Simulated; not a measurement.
## AlP (distorted cell): a check of forces and pressure against finite differences, step by step

Computed with an electronic-structure code, Python API.

At the Python prompt:
```pycon
>>> import dft as az
>>> import numpy as np
>>> vectors0 = np.array([
...     [-0.00224, 2.66146, 2.72746],
...     [2.62704, -0.0172, 2.74242],
...     [2.6679, 2.71728, -0.05806],
... ])
>>> sites = [
...     ("Al", (0.07504, 0.9904, 0.96738)),
...     ("P", (0.24111, 0.25284, 0.20008)),
... ]
>>> def on_lattice(cell):
...     crystal = az.Crystal(lattice=az.Lattice.of(cell))
...     for symbol, position in sites:
...         crystal = crystal.atom(symbol, position)
...     return crystal
...
>>> def solve(crystal):
...     return (
...         crystal.calculation()
...         .occupations("Fixed")
...         .functional("pbe")
...         .basis(540, xc_grid=2)
...         .kpoints(4, 4, 4)
...         .scf(tolerance=1e-09)
...         .forces()
...         .stress()
...         .run(threads=1)
...     ).report
...
>>> centre = solve(on_lattice(vectors0))
DeckWarning: output.stress: scf.convergence.dr2_threshold = 1e-9 eV is looser than the 2e-10 eV advised for a printed stress (1e-10 eV for each atom of the cell: 2). What an SCF threshold leaves in a stress goes as its square root, and in the free energy as the threshold itself, and one threshold admits the most on a small cell: of the crystals measured, under no hybrid functional and no lock of [...]
>>> start = on_lattice(vectors0)
>>> # move one atom both ways along a Cartesian axis
>>> print(f"force on atom 1 along z: analytic {centre['forces_ev_ang'][1][2]:.4f} eV/A")
force on atom 1 along z: analytic 2.7158 eV/A
>>> for h in (0.004, 0.016):
...     shift = np.eye(3)[2] * h @ np.linalg.inv(vectors0)
...     plus, minus = (solve(start.move(1, to=np.array(sites[1][1]) + sign * shift))["lagrangian_ev"] for sign in (1, -1))
...     print(f"  step {h} A: numerical {-(plus - minus) / (2 * h):.4f} eV/A")
...
  step 0.004 A: numerical 2.7158 eV/A
  step 0.016 A: numerical 2.7153 eV/A
>>> # P = -dF/dV; the difference feels the change of the plane-wave count with the cell
>>> volume = abs(np.linalg.det(vectors0))
>>> larger, smaller = (solve(on_lattice(vectors0 * (1 + sign * 0.005) ** (1 / 3)))["lagrangian_ev"] for sign in (1, -1))
>>> numerical = -(larger - smaller) / (0.01 * volume) * 160.21766
>>> print(f"pressure: analytic {np.trace(centre['stress_gpa']) / 3:.3f}, numerical {numerical:.3f} GPa")
pressure: analytic 11.105, numerical 11.107 GPa
```

Reading the output:
- The k-point mesh is coarse, and energy and stress weren't tested for convergence.
- Of the deposited cell: the entry's cell lengths or inner coordinates differ somewhat from later room-temperature determinations.
- Pressure is positive in compression.
- The cell is a database structure, distorted on purpose.
- Warnings are shown shortened and without file and line.
- The central difference errs as the square of the step, so the shorter step is the fairer test; what remains comes from the finite grid and the SCF threshold.
- Run time: 9.6 s on 1 thread of Arm Neoverse V2 (shared host), peak memory 0.37 GiB.
